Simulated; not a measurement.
Input and command of a calculation (plane waves; scalar-relativistic PAW potentials unless the input names others):

```yaml
crystal:
  lattice:
    - [3.32520192, 0.0, 0.0]
    - [0.0, 3.32520192, 0.0]
    - [0.0, 0.0, 25.95833928]
  atoms:
    - { symbol: Al, position: [-0.0022128887, -0.0220872564, 0.542133788] }
    - { symbol: Al, position: [0.4977352303, 0.4748989775, 0.540923059] }
    - { symbol: Pt, position: [0.997667749, 0.4786502302, 0.5839651641] }
    - { symbol: Al, position: [0.497672699, 0.4812493139, 0.6308856272] }
    - { symbol: Al, position: [0.9976916423, 0.9797855787, 0.6318378998] }
    - { symbol: Pt, position: [0.4976811769, 0.9815305228, 0.6775320634] }
    - { symbol: Al, position: [0.9976775659, 0.9825457501, 0.7221578093] }
    - { symbol: Al, position: [0.4976936394, 0.4818106031, 0.7218928809] }
    - { symbol: Pt, position: [0.9977119486, 0.482816716, 0.7628855462] }
basis:
  ecutwfc: 420
kpoints:
  mp_grid: { grid: [8, 8, 1] }
hamiltonian:
  xc: pbesol
scf:
  occupations: { method: gaussian, width: 0.1 }
  max_iter: 75
output:
  forces: true
  eigenvalues: true
  stress: true
efield:
  axis: 3
  dipole_correction: true
  ramp_width: 0.04
```

```bash
dft run input.yaml --threads 4 --pin off --max-ram 10240MiB --backend cpu --events-out ev --progress --plain --runs-dir out
```

Abridged log:
```
Basis set: ecut = 420 eV, 5655 PW (Γ), exchange–correlation on 48×48×360 points (8 copies of the dense FFT grid, shifted against one another)
Bands: 45, of which v1, the nominal top of the filled ones, is band 36 counted from 1 (35 counted from 0)
Symmetry: 1 space group operations
k-points: 34 of 64 (time reversal used)
SCF iter   1: F=—  HF=-40260.589088 eV  |F-HF|=—  |Δ(HF+E_count)|=         —  Δρ=7.68e-3  dr2=8.65e-1  ethr=1.77e-3  p=-0.100 e·Å  D=-6.33e-2 V/Å  ΔV_dip=1.64 eV  dr2_dipole=2.34e-1  V_vac-E_F(+/−)=5.03/3.39 eV  ⟨swp⟩=14.6  Hψ=10914  notcnv=0  defer=5
efield: sawtooth ramp at fractional position 0.1319 (placed from the atoms, in the widest stretch of the axis that holds none; the zero of the levels goes with the place), width 0.0400; the density the first Hamiltonian is built on has a dipole p = -0.100 e·Å; the dipole correction subtracts the counter field D = -6.33e-2 V/Å, which shifts the + side's vacuum level by +1.64 eV against the − side's; the planar-averaged density in the ramp window peaks in size at 3.5e-6 e/Å³
SCF iter   2: F=—  HF=-40260.527098 eV  |F-HF|=—  |Δ(HF+E_count)|=   6.20e-2  Δρ=6.06e-3  dr2=2.23e-1  ethr=1.20e-3  p=-0.025 e·Å  D=-1.60e-2 V/Å  ΔV_dip=0.41 eV  dr2_dipole=3.94e-3  V_vac-E_F(+/−)=4.48/4.06 eV  ⟨swp⟩=3.9  Hψ=3708  notcnv=0  defer=142
SCF iter   3: F=—  HF=-40260.480663 eV  |F-HF|=—  |Δ(HF+E_count)|=   4.64e-2  Δρ=2.09e-3  dr2=4.69e-2  ethr=3.09e-4  p=-0.015 e·Å  D=-9.27e-3 V/Å  ΔV_dip=0.24 eV  dr2_dipole=3.09e-3  V_vac-E_F(+/−)=4.42/4.17 eV  ⟨swp⟩=2.8  Hψ=3141  notcnv=0  defer=142
SCF iter   4: F=—  HF=-40260.473926 eV  |F-HF|=—  |Δ(HF+E_count)|=   6.74e-3  Δρ=7.11e-4  dr2=5.88e-3  ethr=6.52e-5  p=-0.012 e·Å  D=-7.25e-3 V/Å  ΔV_dip=0.19 eV  dr2_dipole=8.12e-4  V_vac-E_F(+/−)=4.38/4.20 eV  ⟨swp⟩=2.9  Hψ=2495  notcnv=0  defer=142
SCF iter   5: F=—  HF=-40260.473443 eV  |F-HF|=—  |Δ(HF+E_count)|=   4.83e-4  Δρ=1.75e-4  dr2=1.70e-4  ethr=8.17e-6  p=-0.009 e·Å  D=-5.42e-3 V/Å  ΔV_dip=0.14 eV  dr2_dipole=6.09e-7  V_vac-E_F(+/−)=4.35/4.21 eV  ⟨swp⟩=2.3  Hψ=2431  notcnv=0  defer=142
SCF iter   6: F=—  HF=-40260.473468 eV  |F-HF|=—  |Δ(HF+E_count)|=   2.45e-5  Δρ=6.01e-5  dr2=5.63e-5  ethr=2.37e-7  p=-0.009 e·Å  D=-5.76e-3 V/Å  ΔV_dip=0.15 eV  dr2_dipole=5.04e-6  V_vac-E_F(+/−)=4.35/4.20 eV  ⟨swp⟩=3.1  Hψ=3206  notcnv=0  defer=140
SCF iter   7: F=—  HF=-40260.473548 eV  |F-HF|=—  |Δ(HF+E_count)|=   8.02e-5  Δρ=2.14e-5  dr2=2.27e-6  ethr=7.81e-8  p=-0.009 e·Å  D=-5.75e-3 V/Å  ΔV_dip=0.15 eV  dr2_dipole=8.23e-8  V_vac-E_F(+/−)=4.35/4.20 eV  ⟨swp⟩=2.7  Hψ=2312  notcnv=0  defer=140
SCF iter   8: F=—  HF=-40260.473549 eV  |F-HF|=—  |Δ(HF+E_count)|=   1.43e-6  Δρ=6.36e-6  dr2=3.19e-7  ethr=3.16e-9  p=-0.009 e·Å  D=-5.83e-3 V/Å  ΔV_dip=0.15 eV  dr2_dipole=6.75e-10  V_vac-E_F(+/−)=4.35/4.20 eV  ⟨swp⟩=3.4  Hψ=3292  notcnv=0  defer=140
SCF iter   9: F=-40260.473549 eV  HF=-40260.473549 eV  |F-HF|=5.53e-8  |Δ(HF+E_count)|=   1.80e-7  Δρ=1.97e-6  dr2=2.37e-8  ethr=1.39e-10  p=-0.009 e·Å  D=-5.83e-3 V/Å  ΔV_dip=0.15 eV  dr2_dipole=2.15e-9  V_vac-E_F(+/−)=4.35/4.20 eV  ⟨swp⟩=22.4  Hψ=10386  notcnv=0
SCF 1 converged in 9 iterations: F = -40260.473549 eV  dr2 = 2.37e-8
SCF converged after 9 iterations
Free energy (F): -40260.473549 eV
Harris-Foulkes:  -40260.473549 eV  (|F-HF|=5.53e-8)
Internal energy: -40260.457417 eV  (E = F + TS)
E sigma→0 (E₀):  -40260.465483 eV
Entropy (-TS):   -0.016133 eV (-1.793 meV/atom)
Fermi energy:    4.126044 eV
Dipole field:    D = -0.005882 V/Å  (p = -0.009330 e·Å, saw-weighted, corrected)
Work function:   Φ+ = 4.3527 eV   Φ− = 4.2000 eV
Levels:          The Fermi level and band energies are counted from a zero that moves with the ramp; work functions are not
--- Forces (eV/Å), atoms counted from 1 ---
  atom   1  Al     0.00109991    -0.02120772   -13.82863358
  atom   2  Al    -0.00848131     0.03120960   -13.39583819
  atom   3  Pt     0.00817445     0.06110263     2.09203325
  atom   4  Al    -0.00005347     0.03085743    -0.01223309
  atom   5  Al    -0.00234266    -0.10033260    -0.81884185
  atom   6  Pt     0.00082183     0.00483880    -0.99714365
  atom   7  Al     0.00025943     0.04808828     1.88235752
  atom   8  Al     0.00282356    -0.03227008     1.97247660
  atom   9  Pt    -0.00229757    -0.02229407    23.10589343
--- Stress (GPa, compression-positive) ---
       90.902506       0.000127       0.004282
        0.000127      91.012862      -0.074657
        0.004282      -0.074657      82.424424
  P = ⅓ Tr σ = 88.1133 GPa (881.133 kbar)
```

The run was meant for a cell not far from equilibrium. What is wrong with this input?

The fault is a lattice far too small (lattice vectors times 0.800). Setting it back cures it. The run converged all the same, with an energy at zero smearing 4.7 eV/atom above the reference's, pressure 88.11 GPa (averaged over a cell that holds vacuum), largest force 23.106 eV/Å, no gap on the mesh, so convergence alone doesn't show that an input is right. A reference run of the cell with lattice vectors 4.1565 0.0000 0.0000; 0.0000 4.1565 0.0000; 0.0000 0.0000 32.4479 Å and the atoms in their places converged with pressure -0.44 GPa (averaged over a cell that holds vacuum), largest force 0.224 eV/Å, no gap on the mesh.

Time: 10 s on 4 threads of Arm Neoverse V2, with other jobs on the host, peak memory 0.73 GiB.